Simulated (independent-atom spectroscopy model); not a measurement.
MgTiO₃: X-ray fluorescence

Material: MgTiO₃, density 3.89 g/cm³ (from a cell in the Crystallography Open Database). Simulated primary fluorescence of a thick homogeneous sample (Sherman equation, xraylib cascade cross sections); no secondary enhancement or detector response. Only a fixed set of main lines is modelled (Kα, Kβ; from Sc Lℓ, Lη, Lα, Lβ1-4,6,15, Lγ1-3; from Gd Mα and Mβ, which are rough), and Siegbahn partners within 80 eV are merged at their weighted mean. Lines under 1 keV or 0.3 % are left out.

Conditions: 12 keV photons, incidence 90°, take-off 30° from the surface.

| energy (keV) | assignment | relative intensity | depth (μm) |
| --- | --- | --- | --- |
| 4.509 | Ti Kα1,2 | 100.0 | 10 |
| 4.932 | Ti Kβ1,3 | 16.2 | 13 |

The depth is the 1/e sampling depth of each line in this geometry.

No peak is listed for Mg, O: its lines are not excited, lie outside the range or fall under the cut.
